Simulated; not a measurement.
One structure type, 3 elements: K2TiSi3O9, K2Si3SnO9, K2ZrSi3O9

The numbers come from a DFT calculation (r2SCAN, plane waves and PAW, scalar-relativistic, 500 eV cutoff). The cells come from the COD and the Materials Project (computed, not necessarily observed phases), with the atoms as given or relaxed (PBE, cell held). Calculated pressures reach 5 GPa in size and forces 0.4 eV/Å in them. Spin–orbit coupling is left out. All compounds take space group P6_3/m with the same Wyckoff sites and nearly the same cell shape, and differ in the element M (Ti, Sn, Zr). Sites are named by their Wyckoff letter. V_zz in 10²¹ V/m².

```csv
M,compound,source,cell edges (Å),first shell of Si on h,Si on h: V_zz (η),O on i: V_zz (η),M on b: V_zz (η)
Ti,K2TiSi3O9,MP,"6.870, 10.079",4 O at 1.62–1.67 Å,3.29 (0.93),5.79 (0.14),-1.03 (0.00)
Sn,K2Si3SnO9,"COD, relaxed","6.860, 10.120",4 O at 1.61–1.67 Å,3.15 (0.93),7.77 (0.41),-1.65 (0.00)
Zr,K2ZrSi3O9,MP,"7.030, 10.364",4 O at 1.62–1.67 Å,?,?,?
```

Question: Estimate the values withheld for K2ZrSi3O9.

Answer: Si on h: 3.12 (0.95); O on i: 5.24 (0.10); Zr on b: -1.69 (0.00). Where η is near 1 the sign of V_zz means little.

Cost: 3 timed runs behind this (inputs of 30 atoms) needed 63 to 76 s of wall time each, on one thread of Arm Neoverse V2 or Intel Xeon Platinum 8488C (Sapphire Rapids). The hosts were shared, so the times are rough. The program was a development build.
